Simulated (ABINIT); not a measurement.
# BaFeO3 (P1) in ABINIT: single point with PBEsol

Aim: the single point of BaFeO3 with PBEsol.

All numbers are computed with ABINIT 10.8.3 (patched build); they aren't measurements. Logs are shortened: lines on timing, memory, paths and dates and some standing lists are left out, and cuts for length are marked. The log counts tension as positive stress, the text compression.

### Step 1. The cell of the first run

The typed cell holds 5 atoms: a = 4.020 Å, b = 4.020 Å, c = 4.020 Å, α = 90.00°, β = 90.00°, γ = 90.00°.

### Step 2. Single point, PBEsol, collinear spin, ferromagnetic start (atoms moved at random, drawn with an rms of 0.05 Å)

run.abi

```
# Pseudopotentials
pp_dirpath "./"
pseudos "Ba.GGA_PBE-JTH.xml, Fe.GGA_PBE-JTH.xml, O.GGA_PBE-JTH.xml"

# Structure
acell 7.596699021 7.596699021 7.596699021
rprim
     1.0000000000     0.0000000000     0.0000000000
     0.0000000000     1.0000000000     0.0000000000
     0.0000000000     0.0000000000     1.0000000000
ntypat 3
znucl 56 26 8
natom 5
typat 1 2 3 3 3
xred
    -0.0018700000     0.0161630000    -0.0092520000
     0.5005160000     0.5030510000     0.5081850000
     0.5155220000    -0.0062190000     0.5154610000
    -0.0009770000     0.4941280000     0.5001240000
     0.5050590000     0.5119000000    -0.0132590000
chkprim 0
chksymtnons 0
tolsym 1.0e-6

# Plane-wave basis
ecut 26.0
pawecutdg 48.0
pawxcdev 0

# k points
kptopt 1
ngkpt 7 7 7
nshiftk 1
shiftk 0.0 0.0 0.0

# Exchange and correlation
ixc -116133

# Bands and occupations
nband 28
occopt 3
tsmear 0.00183747

# Spin
nsppol 2
spinat
     0.0000000000     0.0000000000     0.0000000000
     0.0000000000     0.0000000000     3.0000000000
     0.0000000000     0.0000000000     0.0000000000
     0.0000000000     0.0000000000     0.0000000000
     0.0000000000     0.0000000000     0.0000000000

# SCF cycle
nstep 100
tolvrs 1.0e-9

# Output
iomode 3
prtwf 0
prteig 0
prtebands 0
enunit 1
prtden 1
prtvha 1
prtvclmb 1
prtpot 1
```

Potentials or basis: JTH PAW PBE v2.0.

On the command line:

```console
$ mpirun --bind-to none -np 4 abinit run.abi > log 2>&1
```

run.abo:

```text
.Version 10.8.3 of ABINIT
 Symmetries : space group P1 (#  1); Bravais aP (primitive triclinic)
================================================================================
 Values of the parameters that define the memory need of the present run
     intxc =       0    ionmov =       0      iscf =      17    lmnmax =      18
     lnmax =       6     mgfft =      36  mpssoang =       3    mqgrid =    3001
     natom =       5  nloc_mem =       2    nspden =       2   nspinor =       1
    nsppol =       2      nsym =       1    n1xccc =       1    ntypat =       3
    occopt =       3   xclevel =       2
       mpw =        2790          nfft =       46656          nkpt =         172
Pmy_natom=         2
 PAW method is used; the additional fine FFT grid is defined by:
   mgfftf=        48    nfftf =    110592
================================================================================
================================================================================

--------------------------------------------------------------------------------
------------- Echo of variables that govern the present computation ------------
--------------------------------------------------------------------------------
 -outvars: echo values of preprocessed input variables --------
            acell      7.5966990210E+00  7.5966990210E+00  7.5966990210E+00 Bohr
              amu      1.37327000E+02  5.58470000E+01  1.59994000E+01
          chkprim           0
      chksymtnons           0
             ecut      2.60000000E+01 Hartree
           enunit           1
                       outvar_i_n : Printing only first  50 k-points.
              ixc     -116133
                       outvar_i_n : Printing only first  50 k-points.
         kptrlatt        7    0    0      0    7    0      0    0    7
          kptrlen      5.31768931E+01
            natom           5
            nband          28
            ngfft          36      36      36
          ngfftdg          48      48      48
             nkpt         172
           nspden           2
           nsppol           2
            nstep         100
             nsym           1
           ntypat           3
                       prtocc : prtvol=0, do not print more k-points.
                       1.000000  1.000000  1.000000  1.000000  1.000000  1.000000
                       1.000000  1.000000  1.000000  1.000000  1.000000  1.000000
                       1.000000  1.000000  1.000000  1.000000  1.000000  1.000000
                       1.000000  1.000000  1.000000  1.000000  0.000000  0.000000
                       0.000000  0.000000  0.000000  0.000000
                       1.000000  1.000000  1.000000  1.000000  1.000000  1.000000
                       1.000000  1.000000  1.000000  1.000000  1.000000  1.000000
                       1.000000  1.000000  1.000000  1.000000  1.000000  1.000000
                       1.000000  1.000000  1.000000  1.000000  0.000000  0.000000
                       0.000000  0.000000  0.000000  0.000000
                       1.000000  1.000000  1.000000  1.000000  1.000000  1.000000
                       1.000000  1.000000  1.000000  1.000000  1.000000  1.000000
                       1.000000  1.000000  1.000000  1.000000  1.000000  1.000000
                       1.000000  1.000000  1.000000  1.000000  0.000000  0.000000
                       0.000000  0.000000  0.000000  0.000000
                       1.000000  1.000000  1.000000  1.000000  1.000000  1.000000
                       1.000000  1.000000  1.000000  1.000000  1.000000  1.000000
[... 218 lines left out ...]
                       1.000000  1.000000  1.000000  1.000000  1.000000  1.000000
                       1.000000  1.000000  1.000000  1.000000  1.000000  1.000000
                       1.000000  1.000000  1.000000  1.000000  1.000000  1.000000
                       1.000000  1.000000  1.000000  1.000000  0.000000  0.000000
                       0.000000  0.000000  0.000000  0.000000
                       1.000000  1.000000  1.000000  1.000000  1.000000  1.000000
                       1.000000  1.000000  1.000000  1.000000  1.000000  1.000000
                       1.000000  1.000000  1.000000  1.000000  1.000000  1.000000
                       1.000000  1.000000  1.000000  1.000000  0.000000  0.000000
                       0.000000  0.000000  0.000000  0.000000
                       1.000000  1.000000  1.000000  1.000000  1.000000  1.000000
                       1.000000  1.000000  1.000000  1.000000  1.000000  1.000000
                       1.000000  1.000000  1.000000  1.000000  1.000000  1.000000
                       1.000000  1.000000  1.000000  1.000000  0.000000  0.000000
                       0.000000  0.000000  0.000000  0.000000
                       prtocc : prtvol=0, do not print more k-points.
           occopt           3
        pawecutdg      4.80000000E+01 Hartree
         pawxcdev           0
        prtebands           0
           prteig           0
           prtpot           1
         prtvclmb           1
           prtvha           1
            prtwf           0
          spgroup           1
[... 188 lines left out ...]
================================================================================

 ----iterations are completed or convergence reached----

 Mean square residual over all n,k,spin=   14.476E-08; max=  35.738E-05
 reduced coordinates (array xred) for    5 atoms
      -0.001870000000      0.016163000000     -0.009252000000
       0.500516000000      0.503051000000      0.508185000000
       0.515522000000     -0.006219000000      0.515461000000
      -0.000977000000      0.494128000000      0.500124000000
       0.505059000000      0.511900000000     -0.013259000000
 rms dE/dt=  3.6436E-02; max dE/dt=  7.0715E-02; dE/dt below (all hartree)
    1      -0.018322800425      0.045811256444     -0.040031151413
    2      -0.020218805338     -0.042746599458     -0.032342974379
    3       0.053370554611     -0.020759238047      0.070714888583
    4      -0.035145068161     -0.015872469531      0.024873301396
    5       0.021061375527      0.035619427447     -0.022280188108

 cartesian coordinates (angstrom) at end:
    1     -0.00751739999490     0.06497525995596    -0.03719303997479
    2      2.01207431863615     2.02226501862924     2.04290369861525
    3      2.07239843859526    -0.02500037998305     2.07215321859543
    4     -0.00392753999734     1.98639455865356     2.01049847863722
    5      2.03033717862377     2.05783799860513    -0.05330117996387

 cartesian forces (hartree/bohr) at end:
    1      0.00243156292188    -0.00597638276149     0.00529413190093
    2      0.00268114565610     0.00568102997233     0.00428209009004
    3     -0.00700587231651     0.00278669898066    -0.00928404734379
    4      0.00464598101170     0.00214342372346    -0.00324963857483
    5     -0.00275281727317    -0.00463476991496     0.00295746392765
 frms,max,avg= 4.7961313E-03 9.2840473E-03  -1.962E-05 -5.403E-05 -2.459E-05 h/b

 cartesian forces (eV/Angstrom) at end:
    1      0.12503599272645    -0.30731795783386     0.27223520802264
    2      0.13787005293546     0.29213030677028     0.22019392569882
    3     -0.36025643923453     0.14329782311677    -0.47740490928930
    4      0.23890594923938     0.11021927941297    -0.16710313418192
    5     -0.14155555566676    -0.23832945146616     0.15207890974976
 frms,max,avg= 2.4662699E-01 4.7740491E-01  -1.009E-03 -2.779E-03 -1.264E-03 e/A
 length scales=  7.596699021000  7.596699021000  7.596699021000 bohr
              =  4.019999997275  4.019999997275  4.019999997275 angstroms
 Fermi (or HOMO) energy (eV) =   3.79663   Average Vxc (eV)= -11.47387
 Eigenvalues (   eV  ) for nkpt= 172  k points, SPIN UP:
 kpt#   1, nband= 28, wtk=  0.00292, kpt=  0.0000  0.0000  0.0000 (reduced coord)
 -86.11809  -52.22128  -52.21256  -52.20929  -21.24886  -13.88869  -12.89140  -12.85437
  -6.44718   -6.43826   -6.43044   -0.08662    0.00214    0.08761    0.20180    0.25954
   0.37811    1.27638    1.31932    2.12080    2.13253    2.14850    2.99494    3.00100
   3.02873    8.49172    8.53364    9.68244
 prteigrs : prtvol=0 or 1, do not print more k-points.

 Eigenvalues (   eV  ) for nkpt= 172  k points, SPIN DOWN:
 kpt#   1, nband= 28, wtk=  0.00292, kpt=  0.0000  0.0000  0.0000 (reduced coord)
 -82.39337  -48.59401  -48.58061  -48.57599  -21.23083  -13.57362  -12.52545  -12.50127
  -6.41522   -6.40725   -6.39961    0.27473    0.29847    0.31796    2.44011    2.46704
   2.51750    3.05988    3.20845    3.27269    3.53575    3.60715    3.75185    4.38608
   4.43582    8.56046    8.60385   10.10666
 prteigrs : prtvol=0 or 1, do not print more k-points.

--- !EnergyTerms
iteration_state     : {dtset: 1, }
comment             : Components of total free energy in Hartree
kinetic             :  4.35443307379766E+01
hartree             :  5.45944719969536E+01
xc                  : -2.16079182318053E+01
Ewald energy        : -1.29087589827186E+02
psp_core            :  1.06929901392044E+01
local_psp           : -1.49682512175890E+02
PAW spherical_terms : -7.05972989524098E+00
internal            : -1.98605957255987E+02
'-kT*entropy'       : -1.67509470144231E-04
total_energy        : -1.98606124765457E+02
total_energy_eV     : -5.40434797181035E+03
...

--- !EnergyTermsDC
iteration_state     : {dtset: 1, }
comment             : '"Double-counting" decomposition of free energy'
band_energy         : -2.23148955950847E+01
Ewald energy        : -1.29087589827186E+02
psp_core            :  1.06929901392044E+01
xc_dc               : -5.21957413696798E+01
PAW spherical_terms : -5.70072168381179E+00
internal            : -1.98605958336557E+02
'-kT*entropy'       : -1.67509470144231E-04
total_energy_dc     : -1.98606125846028E+02
total_energy_dc_eV  : -5.40434800121417E+03
...

--- !EnergyTermsWithPAWCore
iteration_state     : {dtset: 1, }
comment             : 'Components of total free energy, including PAW core contributions'
Total energy        : -9.62925041168447E+03
Total energy DC     : -9.62925041276504E+03
Total energy (eV)   : -2.62025252211618E+05
Total energy DC (eV): -2.62025252241021E+05
...

 Cartesian components of stress tensor (hartree/bohr^3)
  sigma(1 1)=  3.76273637E-04  sigma(3 2)=  1.32372012E-05
  sigma(2 2)=  3.67544644E-04  sigma(3 1)= -3.65279453E-06
  sigma(3 3)=  3.43216459E-04  sigma(2 1)=  1.96993150E-06

-Cartesian components of stress tensor (GPa)         [Pressure= -1.0661E+01 GPa]
- sigma(1 1)=  1.10703526E+01  sigma(3 2)=  3.89451904E-01
- sigma(2 2)=  1.08135368E+01  sigma(3 1)= -1.07468926E-01
- sigma(3 3)=  1.00977768E+01  sigma(2 1)=  5.79573858E-02

== END DATASET(S) ==============================================================
================================================================================

 -outvars: echo values of variables after computation  --------
            acell      7.5966990210E+00  7.5966990210E+00  7.5966990210E+00 Bohr
           etotal     -1.9860612585E+02
            fcart      2.4315629219E-03 -5.9763827615E-03  5.2941319009E-03
                       2.6811456561E-03  5.6810299723E-03  4.2820900900E-03
                      -7.0058723165E-03  2.7866989807E-03 -9.2840473438E-03
                       4.6459810117E-03  2.1434237235E-03 -3.2496385748E-03
                      -2.7528172732E-03 -4.6347699150E-03  2.9574639277E-03
           strten      3.7627363666E-04  3.6754464413E-04  3.4321645864E-04
                       1.3237201154E-05 -3.6527945337E-06  1.9699315020E-06
           xangst     -7.5173999949E-03  6.4975259956E-02 -3.7193039975E-02
                       2.0120743186E+00  2.0222650186E+00  2.0429036986E+00
                       2.0723984386E+00 -2.5000379983E-02  2.0721532186E+00
                      -3.9275399973E-03  1.9863945587E+00  2.0104984786E+00
                       2.0303371786E+00  2.0578379986E+00 -5.3301179964E-02
             xred     -1.8700000000E-03  1.6163000000E-02 -9.2520000000E-03
                       5.0051600000E-01  5.0305100000E-01  5.0818500000E-01
                       5.1552200000E-01 -6.2190000000E-03  5.1546100000E-01
                      -9.7700000000E-04  4.9412800000E-01  5.0012400000E-01
                       5.0505900000E-01  5.1190000000E-01 -1.3259000000E-02
 Calculation completed.
```

Wall time 8.5 min (4 MPI ranks of Intel Xeon 6975P-C (Granite Rapids), shared host); peak memory 1.3 GiB.

Results:

- Free energy: -5404.3480 eV
- Pressure: -10.7 GPa
- Largest force: 0.615 eV/Å
- Band gap on the k mesh: none (metal or under the smearing width)
- Net moment: 3.86 μB per cell
- Site moments: Ba +0.01; Fe +3.15; O +0.16, +0.17 μB
- Valence electrons inside the program's atomic spheres: Ba 6.52; Fe 14.11; O 4.47, 4.48

Forces in eV/Å, atoms in the order of the input:
```
Ba   0.125 -0.307  0.272
Fe   0.138  0.292  0.220
O   -0.360  0.143 -0.477
O    0.239  0.110 -0.167
O   -0.142 -0.238  0.152
```

Stress tensor (GPa, compression positive):
```
-11.07  -0.06   0.11
 -0.06 -10.81  -0.39
  0.11  -0.39 -10.10
```

Levels at points of the mesh, in eV from the Fermi level:
Spin up:
| k point | band 21 | band 22 | band 23 | band 24 | band 25 | band 26 | band 27 | band 28 |
| --- | --- | --- | --- | --- | --- | --- | --- | --- |
| (0.00, 0.00, 0.00) | -1.66 | -1.65 | -0.80 | -0.80 | -0.77 | 4.70 | 4.74 | 5.89 |
Spin down:
| k point | band 17 | band 18 | band 19 | band 20 | band 21 | band 22 | band 23 | band 24 |
| --- | --- | --- | --- | --- | --- | --- | --- | --- |
| (0.00, 0.00, 0.00) | -1.28 | -0.74 | -0.59 | -0.52 | -0.26 | -0.19 | -0.04 | 0.59 |

Caveat: this set's barium file shifts pressures by 1.5 GPa and gaps by 0.1 eV against other sets; the PAW data sets were made with another functional, which shifts forces and pressure a little; a cell with one magnetic atom can't hold antiferromagnetic order, which such compounds often take; semilocal functionals often make such compounds metallic where correlation or magnetic order opens a gap, which also shifts bond lengths. Spin-orbit coupling is left out, which matters for the levels of Ba.
